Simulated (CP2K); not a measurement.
The system is SnAs.

```
Sn As
1.0
     4.01707    0.00000    0.00000
     2.00854    3.47889    0.00000
     2.00854    1.15963    3.27993
Sn As
1 1
Direct
  0.00000 0.00000 0.00000
  0.50000 0.50000 0.50000
```

Base run:

```yaml
Program: CP2K 2026.2
Functional: PW91
Potentials_or_basis: POTENTIAL_UZH Sn GTH-PBE-q4, As GTH-PBE-q5; TZVP-MOLOPT-PBE-GTH basis
Density_cutoff: 9184 eV
k_mesh: 8 × 8 × 8
Occupations: fermi-dirac, width 0.05 eV
Spin: no spin polarisation
```

Its results: band gap on the k mesh none (metal or under the smearing width); pressure 6.4 GPa.

Question: The run is repeated on the same cell with these changes: functional from PW91 to OLYP. What comes out?

Answer: Band gap on the k mesh none (metal or under the smearing width); pressure 4.5 GPa.

Caveats: the potentials were made for another functional, which shifts forces and pressure; the basis of atomic orbitals isn't converged, which shifts pressures, moduli and gaps.

Run times: of two timed runs behind this (inputs of 2 atoms), the shorter needed 19 s of wall time and the longer 22 s, on one thread of Arm Neoverse V2. Launch command: `OMP_NUM_THREADS=1 cp2k.psmp -i snas_charges.inp -o snas_charges.out`. The hosts were shared with other jobs, which can slow a run.
